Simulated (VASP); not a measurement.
Crystal: TiAu.

```xyz
2
Lattice="3.2540 0.0000 0.0000 0.0000 3.2540 0.0000 0.0000 0.0000 3.2540" Properties=species:S:1:pos:R:3 pbc="T T T"
Au    0.0000    0.0000    0.0000
Ti    1.6270    1.6270    1.6270
```

Measurements of this composition are mostly on another form, of space group No. 51.

```yaml
Program: VASP 6.6.1
Task: relaxation of cell and atoms
Functional: PBEsol
Potentials_or_basis: VASP PAW PBE potentials, release 64 (Au, Ti_sv)
Cutoff: 600 eV
k_mesh: 8 × 8 × 8
Occupations: fermi-dirac, width 0.05 eV
Spin: no spin polarisation
```

At the start: pressure -5.1 GPa; volume 17.23 Å³/atom.

Q: Where does the relaxation end?

A: Over 3 steps the energy falls by 9.7 meV/atom and the volume is 16.65 Å³/atom (-3.4 %); space group Pm-3m (No. 221, to 0.05 Å).

The path:
| step | energy change (eV) | largest force (eV/Å) | pressure (GPa) | volume (Å³) |
| --- | --- | --- | --- | --- |
| 1 | 0.0000 | 0.0000 | -5.09 | 34.46 |
| 2 | 0.0164 | 0.0000 | 8.07 | 31.80 |
| 3 | -0.0193 | 0.0000 | -0.06 | 33.29 |

Final structure:
```yaml
crystal:
  lattice:
    - [3.21694, 0.00000, 0.00000]
    - [0.00000, 3.21694, 0.00000]
    - [0.00000, 0.00000, 3.21694]
  atoms:
    - { symbol: Au, position: [0.00000, 0.00000, 0.00000] }
    - { symbol: Ti, position: [0.50000, 0.50000, 0.50000] }
```

Caveat: the PAW data sets were made with another functional, which shifts forces and pressure a little.

The PBEsol cell relaxation behind this (2 atoms in its input) took 2 min on one MPI rank of Intel Xeon Platinum 8259CL (Skylake/Cascade Lake). The command was `mpirun -np 1 vasp_std > vasp.out`. The host was shared with other jobs.
